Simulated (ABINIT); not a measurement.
The system is Cu3Pd.

```
Pd Cu
1.0
     3.69000    0.00000    0.00000
     0.00000    3.69000    0.00000
     0.00000    0.00000    3.69000
Pd Cu
1 3
Direct
  0.00000 0.00000 0.00000
  0.50000 0.50000 0.00000
  0.50000 0.00000 0.50000
  0.00000 0.50000 0.50000
```

Base run:

- Program: ABINIT 10.8.3 (patched build)
- Functional: LDA
- Potentials or basis: JTH PAW PBE v2.0
- Cutoff: 844 eV
- k mesh: 7 × 7 × 7
- Occupations: fermi-dirac, width 0.05 eV
- Spin: no spin polarisation

Its results: band gap on the k mesh none (metal or under the smearing width); pressure -10.2 GPa.

Question: The run is repeated on the same cell with these changes: functional from LDA to PBEsol. What comes out?

Answer: Band gap on the k mesh none (metal or under the smearing width); pressure -4.9 GPa.

PBEsol binds less tightly than LDA, so the same cell stands under more pressure.

Caveats: the PAW data sets were made with another functional, which shifts forces and pressure a little.

Wall-clock times with 4 atoms in the input: LDA band structure, 7.1 min; PBEsol band structure, 7.4 min. They ran on one thread of Arm Neoverse V2. Launch command: `abinit run.abi > log 2>&1`. The times give a sense of scale, and aren't a controlled comparison. The hosts were shared with other jobs.
